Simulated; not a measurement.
# What strain does to Li4NCl (R-3m)

A 6-atom cell of Li4NCl (R-3m) from a materials database, relaxed with r2SCAN. It is trigonal, R-3m (No. 166); conventional cell a = 3.625 Å, c = 19.711 Å, 12.46 Å³ an atom. Li has 1 N at 1.90 Å and 3 Cl at 2.51 Å; Li has 3 N at 2.10 Å and 3 Li at 2.14 Å; N has 8 Li at 1.90–2.10 Å; Cl has 6 Li at 2.51 Å.

The axes x, y and z are those of this cell:
```yaml
crystal:
  lattice:
    - [1.81239, 1.04639, 6.57017]
    - [-1.81239, 1.04639, 6.57017]
    - [0.00000, -2.09277, 6.57017]
  atoms:
    - { symbol: Li, position: [0.90337, 0.90337, 0.90337] }
    - { symbol: Li, position: [0.09663, 0.09663, 0.09663] }
    - { symbol: Li, position: [0.65573, 0.65573, 0.65573] }
    - { symbol: Li, position: [0.34427, 0.34427, 0.34427] }
    - { symbol: N, position: [0.00000, 0.00000, 0.00000] }
    - { symbol: Cl, position: [0.50000, 0.50000, 0.50000] }
```

Unstrained: The PBE gap is indirect, 1.843 eV (Γ–T (0.02 of the way from Γ) to F), below the direct gap of 2.007 eV at Γ. With r2SCAN the valence top lies at Γ and the conduction bottom at F, 2.266 eV higher; the smallest vertical gap, at Γ, is 2.502 eV. With HSE06 the valence top lies at Γ and the conduction bottom at F, 2.838 eV higher; the smallest vertical gap, at Γ, is 3.043 eV. Meshes: PBE 8×8×8, r2SCAN 8×8×8, HSE06 6×6×6. Strains are changes of length per length, and xy shears are angles. After each strain the atoms were relaxed again with r2SCAN within the symmetry that the strain leaves, so tilts or polar shifts that break it weren't tested; points keep the names that they have in the unstrained zone. The values are computed, spin-unpolarised, and not measurements.

Changes of the least gap in eV (an overlap counts as a negative gap):
```csv
strain,volume change (%),space group,PBE,r2SCAN,HSE06,"energy rise, r2SCAN (meV/atom)"
"xy shear, engineering strain (angle) -1.73 %",0.0,P-1,-0.012,-0.011,-0.006,0.4
isotropic -3.21 % on every length,-9.3,R-3m,-0.146,-0.144,-0.125,17.2
isotropic -4.04 % on every length,-11.6,R-3m,-0.188,-0.187,-0.163,28.0
```

Xy shear, engineering strain (angle) -1.73 %. HSE06: the gap goes from 2.838 to 2.832 eV (-0.006 eV). Stress change with r2SCAN, compression positive: xx +0.03, yy +0.01, zz +0.01, xy +0.64 GPa.

Isotropic -3.21 % on every length. HSE06: the gap goes from 2.838 to 2.713 eV (-0.125 eV). Stress change with r2SCAN, compression positive: xx +5.57, yy +5.57, zz +4.25 GPa. For HSE06, dE_g/d ln V = 1.3 eV over this step.

Isotropic -4.04 % on every length. HSE06: the gap goes from 2.838 to 2.675 eV (-0.163 eV). Stress change with r2SCAN, compression positive: xx +7.42, yy +7.42, zz +5.63 GPa. For HSE06, dE_g/d ln V = 1.3 eV over this step.

Wall-clock times with 6 atoms in the input: PBE single point (4 runs), 2.6 to 12 s each; r2SCAN single point (4 runs), 7.4 to 27 s each; HSE06 single point (4 runs), 2.9 to 5.4 min each. They ran on 4 threads of Arm Neoverse N1. Launch command: `dft run input.yaml --threads 4 --pin off --max-ram 4608MiB --backend cpu --events-out ev --progress --plain --runs-dir out`. This isn't a like-for-like benchmark. The hosts were shared, and the program was a development build.
